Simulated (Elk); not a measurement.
An Elk run on KF with settings drawn from a wide range, so not all are converged; totals and levels move with the basis, and no second program has checked them. The calculation used Elk 11.2.3 with local patches, DFT, LDA (Perdew-Wang), all-electron APW+lo, Dirac cores, scalar-relativistic bands. Elk's input is in atomic units.

Command: `OMP_NUM_THREADS=1 elk` The run took 61 s on 1 thread of Arm Neoverse N1 (shared host), peak memory 0.07 GiB.

```
tasks
  0
  110
  115
  21
  33
  43
  53

xctype
  3

rgkmax
  8.5

gmaxvr
  12

lmaxapw
  8

lmaxo
  8

lmaxi
  3

nrmtscf
  1.5

nempty
  6

epspot
  1e-06

epsengy
  1e-05

maxscl
  100

swidth
  0.008

stype
  1

lradstp
  2

mixtype
  3

hmaxvr
  4

nxoapwlo
  1

tforce
  .true.

autolinengy
  .true.

sppath
  './'

avec
  0.00000000000 5.14646093773 5.14646093773
  5.14646093773 0.00000000000 5.14646093773
  5.14646093773 5.14646093773 0.00000000000

atoms
  2
  'K.in'
  1
  0.000000000000 0.000000000000 0.000000000000   0.000 0.000 0.000
  'F.in'
  1
  0.500000000000 0.500000000000 0.500000000000   0.000 0.000 0.000

ngridk
  9 9 9

plot1d
  8 30
  0.0000000000 0.0000000000 0.0000000000
  0.5000000000 0.0000000000 0.5000000000
  0.6250000000 0.2500000000 0.6250000000
  0.3750000000 0.3750000000 0.7500000000
  0.0000000000 0.0000000000 0.0000000000
  0.5000000000 0.5000000000 0.5000000000
  0.5000000000 0.2500000000 0.7500000000
  0.5000000000 0.0000000000 0.5000000000

plot3d
  0 0 0
  1 0 0
  0 1 0
  0 0 1
  20 20 20
```

Muffin-tin radii in the species files: F 1.90, K 2.28 bohr.

The cell is the one relaxed in the Materials Project (mp-463), not relaxed further here; entries there can be hypothetical. The listed cell was then made from it by scaling, straining or moving an atom.

What does the run give?

It converged; total energy -700.0811 Ha, charge error 0.0000 e; sphere charges K1 17.43, F2 8.81 e; gap 5.53 eV, direct at Γ; K1 core levels 1s 3501.6, 2s 342.7, 2p1/2 272.4, 2p3/2 269.5 eV below the valence-band top; 16 SCF iterations.
